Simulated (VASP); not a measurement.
# Ga (P2_1/m) in VASP: reference runs, part 2 of 2

VASP 6.6.1. Earlier steps stand in the parts before.

## (4) Equation of state, PBE, 17.10 Å³/atom (volume scaled by 0.94)

INCAR

```
  PREC = Accurate
  ENCUT = 520
  EDIFF = 1E-7
  ISMEAR = -1
  SIGMA = 0.05
  LREAL = F
  LASPH = T
  NELM = 100
  ALGO = Normal
  ISIF = 2
  LWAVE = F
  LCHARG = F
  GGA = PE
  NBANDS = 20
```

KPOINTS

```
regular mesh
0
Gamma
  10 8 7
```

POSCAR

```
Ga
1.0
    2.7217036785      0.0000000000      0.0000000000
    0.0000000000      3.2146183849      0.0000000000
   -1.3160064422      0.0000000000      3.9088161735
Ga
2
Direct
    0.1345962700      0.7500000000      0.7701668300
    0.8654037300      0.2500000000      0.2298331700
```

Run with:

```sh
$ cat potpaw_PBE.64/Ga_d/POTCAR > POTCAR
$ mpirun -np 1 vasp_std > vasp.out
```

Results (log left out):

```yaml
Free_energy: -5.7023 eV
Pressure: 7.8 GPa
Largest_force: 0.112 eV/Å
Band_gap_on_the_k_mesh: none (metal or under the smearing width)
```

## (5) Equation of state, PBE, 17.46 Å³/atom (volume scaled by 0.96)

INCAR

```
PREC = Accurate
ENCUT = 520
EDIFF = 1E-7
ISMEAR = -1
SIGMA = 0.05
LREAL = F
LASPH = T
NELM = 80
ALGO = Normal
ISIF = 2
LWAVE = F
LCHARG = F
GGA = PE
NBANDS = 20
```

KPOINTS is that of step 4.

POSCAR

```
Ga
1.0
    2.7408712373      0.0000000000      0.0000000000
    0.0000000000      3.2372572885      0.0000000000
   -1.3252743986      0.0000000000      3.9363439549
Ga
2
Direct
    0.1345962700      0.7500000000      0.7701668300
    0.8654037300      0.2500000000      0.2298331700
```

Run with:

```sh
$ cat potpaw_PBE.64/Ga_d/POTCAR > POTCAR
$ mpirun -np 1 vasp_std > vasp.out
```

Results (log left out):

```yaml
Free_energy: -5.7337 eV
Pressure: 6.1 GPa
Largest_force: 0.103 eV/Å
Band_gap_on_the_k_mesh: none (metal or under the smearing width)
```

## (6) Equation of state, PBE, 17.83 Å³/atom (volume scaled by 0.98)

INCAR

```
PREC = Accurate
ENCUT = 520
EDIFF = 1E-7
ISMEAR = -1
SIGMA = 0.05
LREAL = False
LASPH = True
NELM = 60
ALGO = Normal
ISIF = 2
LWAVE = False
LCHARG = False
GGA = PE
NBANDS = 20
```

KPOINTS is that of step 5.

POSCAR

```
Ga
1.0
    2.7597743949      0.0000000000      0.0000000000
    0.0000000000      3.2595839063      0.0000000000
   -1.3344145108      0.0000000000      3.9634920125
Ga
2
Direct
    0.1345962700      0.7500000000      0.7701668300
    0.8654037300      0.2500000000      0.2298331700
```

Potentials or basis: VASP PAW PBE potentials, release 64 (Ga_d).

Run with:

```sh
$ cat potpaw_PBE.64/Ga_d/POTCAR > POTCAR
$ mpirun -np 1 vasp_std > vasp.out
```

Results (log left out):

```yaml
Free_energy: -5.7578 eV
Pressure: 4.6 GPa
Largest_force: 0.095 eV/Å
Band_gap_on_the_k_mesh: none (metal or under the smearing width)
```

## (7) Equation of state, PBE, 18.55 Å³/atom (volume scaled by 1.02)

INCAR

```
  ALGO = Normal
  EDIFF = 1E-7
  ENCUT = 520
  GGA = PE
  ISIF = 2
  ISMEAR = -1
  LASPH = T
  LCHARG = F
  LREAL = F
  LWAVE = F
  NBANDS = 20
  NELM = 60
  PREC = Accurate
  SIGMA = 0.05
```

KPOINTS

```
k-points
0
Gamma
  10 8 7
```

POSCAR

```
Ga
1.0
    2.7968227674      0.0000000000      0.0000000000
    0.0000000000      3.3033419319      0.0000000000
   -1.3523282526      0.0000000000      4.0166995966
Ga
2
Direct
    0.1345962700      0.7500000000      0.7701668300
    0.8654037300      0.2500000000      0.2298331700
```

Run with:

```sh
$ cat potpaw_PBE.64/Ga_d/POTCAR > POTCAR
$ mpirun -np 1 vasp_std > vasp.out
```

It converged, with:

```yaml
Free_energy: -5.7871 eV
Pressure: 2.0 GPa
Largest_force: 0.078 eV/Å
Band_gap_on_the_k_mesh: none (metal or under the smearing width)
```

## (8) Equation of state, PBE, 18.92 Å³/atom (volume scaled by 1.04)

INCAR

```
ALGO = Normal
EDIFF = 1E-7
ENCUT = 520
GGA = PE
ISIF = 2
ISMEAR = -1
LASPH = T
LCHARG = F
LREAL = F
LWAVE = F
NBANDS = 20
NELM = 60
PREC = Accurate
SIGMA = 0.05
```

KPOINTS is that of step 7.

POSCAR

```
Ga
1.0
    2.8149844631      0.0000000000      0.0000000000
    0.0000000000      3.3247928052      0.0000000000
   -1.3611098509      0.0000000000      4.0427827924
Ga
2
Direct
    0.1345962700      0.7500000000      0.7701668300
    0.8654037300      0.2500000000      0.2298331700
```

Run with:

```sh
$ cat potpaw_PBE.64/Ga_d/POTCAR > POTCAR
$ mpirun -np 1 vasp_std > vasp.out
```

Results (log left out):

```
Free energy            : -5.7936 eV
Pressure               : 0.9 GPa
Largest force          : 0.070 eV/Å
Band gap on the k mesh : none (metal or under the smearing width)
```

## (9) Equation of state, PBE, 19.28 Å³/atom (volume scaled by 1.06)

INCAR

```
SYSTEM = Ga
PREC     = Accurate       ! precision mode
ENCUT    = 520            ! plane-wave cutoff, eV
EDIFF    = 1E-7           ! SCF threshold, eV
ISMEAR   = -1             ! smearing method
SIGMA    = 0.05           ! smearing width, eV
LREAL    = .False.        ! projectors in reciprocal space
LASPH    = .True.         ! aspherical terms in the spheres
NELM     = 100            ! most SCF steps
ALGO     = Normal         ! electronic algorithm
ISIF     = 2              ! what is computed and relaxed
LWAVE    = .False.        ! write WAVECAR
LCHARG   = .False.        ! write CHGCAR
GGA      = PE             ! functional
NBANDS   = 20             ! bands
```

KPOINTS

```
regular mesh
0
Gamma
  10 8 7
  0 0 0
```

POSCAR

```
Ga
1.0
    2.8329147839      0.0000000000      0.0000000000
    0.0000000000      3.3459704005      0.0000000000
   -1.3697795742      0.0000000000      4.0685336955
Ga
2
Direct
    0.1345962700      0.7500000000      0.7701668300
    0.8654037300      0.2500000000      0.2298331700
```

Potentials or basis: VASP PAW PBE potentials, release 64 (Ga_d).

Run with:

```sh
$ cat potpaw_PBE.64/Ga_d/POTCAR > POTCAR
$ mpirun -np 1 vasp_std > vasp.out
```

Results (log left out):

```
Free energy            : -5.7954 eV
Pressure               : -0.1 GPa
Largest force          : 0.063 eV/Å
Band gap on the k mesh : none (metal or under the smearing width)
```

## (10) Equation of state, PBE

Potentials or basis: VASP PAW PBE potentials, release 64 (Ga_d).

No new run: the results of the series are fitted here.

Results:

```
Equilibrium volume                        : 19.25 Å³/atom (rough: see the caveat)
Bulk modulus at fixed shape and positions : 49 GPa (rough)
```

Energy against volume, from the lowest point:
| volume (Å³/atom) | energy (meV/atom) |
| --- | --- |
| 17.100 | 46.53 |
| 17.463 | 30.81 |
| 17.827 | 18.77 |
| 18.191 | 10.00 |
| 18.555 | 4.14 |
| 18.919 | 0.88 |
| 19.283 | 0.00 |

Caveat: the minimum lies near or beyond the end of the volumes run; the cell was scaled at fixed shape and fractional positions, which overstates the stiffness of a crystal with free parameters, most of all of layers and chains.

## (11) The runs side by side

| task | cell | gap on the mesh (eV) | pressure (GPa) | largest force (eV/Å) |
| --- | --- | --- | --- | --- |
| single point | as given | none | 3.2 | 0.09 |
| single point | atoms moved at random, drawn with an rms of 0.05 Å | none | 3.2 | 0.10 |
| equation of state | as given | - | - | - |

Alike in all rows: level PBE; potentials or basis VASP PAW PBE potentials, release 64 (Ga_d); no spin polarisation; k mesh 10 × 8 × 7; cutoff (eV) 520; smearing fermi-dirac 0.05 eV.

Caveats: the minimum lies near or beyond the end of the volumes run (some runs); the cell was scaled at fixed shape and fractional positions, which overstates the stiffness of a crystal with free parameters, most of all of layers and chains (some runs).

Absolute energies hang on the potentials; compare differences alone.
